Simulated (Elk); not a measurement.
Files that Elk wrote for VRu, in atomic units. All numbers below come from DFT, PBE, all-electron APW+lo, Dirac cores, scalar-relativistic bands in Elk 11.2.3 with local patches.

```xyz
2
Lattice="2.9600 0.0000 0.0000 0.0000 2.9600 0.0000 0.0000 0.0000 3.0900" Properties=species:S:1:pos:R:3 pbc="T T T"
V     1.4800    1.4800    1.5450
Ru    0.0000    0.0000    0.0000
```

The geometry is COD entry 1527436, unchecked; take it as a test cell.

The runs use a Γ-centred 11×11×11 k mesh, Fermi–Dirac smearing of 0.0544 eV, R·Kmax = 8 on the mean sphere radius, lmax = 10, spin-polarised from start moments V1 up, ending with a cell moment of 0.39 μB; no run of a second program bears this one out, and levels, gaps and moments can depend on Elk's basis and start.

LINENGY.OUT

```
Species : 1 (V), atom : 1
 APW functions :
  l = 0, energy derivative = 0 :   0.1500000000    
  l = 1, energy derivative = 0 :   0.1500000000    
  l = 2, energy derivative = 0 :   0.1500000000    
  l = 3, energy derivative = 0 :   0.1500000000    
  l = 4, energy derivative = 0 :   0.1500000000    
  l = 5, energy derivative = 0 :   0.1500000000    
  l = 6, energy derivative = 0 :   0.1500000000    
  l = 7, energy derivative = 0 :   0.1500000000    
  l = 8, energy derivative = 0 :   0.1500000000    
  l = 9, energy derivative = 0 :   0.1500000000    
  l = 10, energy derivative = 0 :   0.1500000000    
 local-orbital functions :
  l.o. = 1, l = 0, energy derivative = 0 :   0.1500000000    
  l.o. = 1, l = 0, energy derivative = 1 :   0.1500000000    
  l.o. = 2, l = 1, energy derivative = 0 :   0.1500000000    
  l.o. = 2, l = 1, energy derivative = 1 :   0.1500000000    
  l.o. = 3, l = 2, energy derivative = 0 :   0.1500000000    
  l.o. = 3, l = 2, energy derivative = 1 :   0.1500000000    
  l.o. = 4, l = 0, energy derivative = 0 :   0.1500000000    
  l.o. = 4, l = 0, energy derivative = 0 :   -1.912951230    
  l.o. = 5, l = 1, energy derivative = 0 :   0.1500000000    
  l.o. = 5, l = 1, energy derivative = 0 :  -0.9461642932    
  l.o. = 6, l = 2, energy derivative = 0 :   0.1500000000    
  l.o. = 6, l = 2, energy derivative = 1 :   0.1500000000    
  l.o. = 6, l = 2, energy derivative = 2 :   0.1500000000    
Species : 2 (Ru), atom : 1
 APW functions :
  l = 0, energy derivative = 0 :   0.1500000000    
  l = 1, energy derivative = 0 :   0.1500000000    
  l = 2, energy derivative = 0 :   0.1500000000    
  l = 3, energy derivative = 0 :   0.1500000000    
  l = 4, energy derivative = 0 :   0.1500000000    
  l = 5, energy derivative = 0 :   0.1500000000    
  l = 6, energy derivative = 0 :   0.1500000000    
  l = 7, energy derivative = 0 :   0.1500000000    
  l = 8, energy derivative = 0 :   0.1500000000    
  l = 9, energy derivative = 0 :   0.1500000000    
  l = 10, energy derivative = 0 :   0.1500000000    
 local-orbital functions :
  l.o. = 1, l = 0, energy derivative = 0 :   0.1500000000    
  l.o. = 1, l = 0, energy derivative = 1 :   0.1500000000    
  l.o. = 2, l = 1, energy derivative = 0 :   0.1500000000    
  l.o. = 2, l = 1, energy derivative = 1 :   0.1500000000    
  l.o. = 3, l = 2, energy derivative = 0 :   0.1500000000    
  l.o. = 3, l = 2, energy derivative = 1 :   0.1500000000    
  l.o. = 4, l = 0, energy derivative = 0 :   0.1500000000    
  l.o. = 4, l = 0, energy derivative = 0 :   -2.221023849    
  l.o. = 5, l = 1, energy derivative = 0 :   0.1500000000    
  l.o. = 5, l = 1, energy derivative = 0 :   -1.115469225    
  l.o. = 6, l = 2, energy derivative = 0 :   0.1500000000    
  l.o. = 6, l = 2, energy derivative = 0 :   0.4871712881
```

EVALCORE.OUT

```
Species :    1 (V), atom :    1
 n =  1, l =  0, k =  1 :   -196.4479539    
 n =  2, l =  0, k =  1 :   -21.48550669    
 n =  2, l =  1, k =  1 :   -18.00304976    
 n =  2, l =  1, k =  2 :   -17.74220257    
Species :    2 (Ru), atom :    1
 n =  1, l =  0, k =  1 :   -805.2039352    
 n =  2, l =  0, k =  1 :   -115.2599593    
 n =  2, l =  1, k =  1 :   -106.4556680    
 n =  2, l =  1, k =  2 :   -101.6442250    
 n =  3, l =  0, k =  1 :   -19.82403180    
 n =  3, l =  1, k =  1 :   -16.40908913    
 n =  3, l =  1, k =  2 :   -15.59257733    
 n =  3, l =  2, k =  2 :   -9.550670616    
 n =  3, l =  2, k =  3 :   -9.391562349
```

LSJ.OUT

```
Expectation values are computed only over the muffin-tin
Species : 1 (V)
 atom : 1
  L :  -0.8198178942E-19 -0.1538599349E-17  0.2211869841E-15
  S :    0.000000000       0.000000000     -0.1765450394    
  J :  -0.8198178942E-19 -0.1538599349E-17 -0.1765450394    
Species : 2 (Ru)
 atom : 1
  L :   0.1819005419E-17 -0.3296166605E-18  0.1499248317E-18
  S :    0.000000000       0.000000000      0.6516079377E-02
  J :   0.1819005419E-17 -0.3296166605E-18  0.6516079377E-02
```

Q: The reference level, the Fermi level, lies at 0.46797 Ha. How far below it, in eV, is the 2s level of the first atom?

A: 597.38 eV.

Run time: the Elk run behind this (2 atoms in its input) took 6.8 min on one thread (processor not recorded).
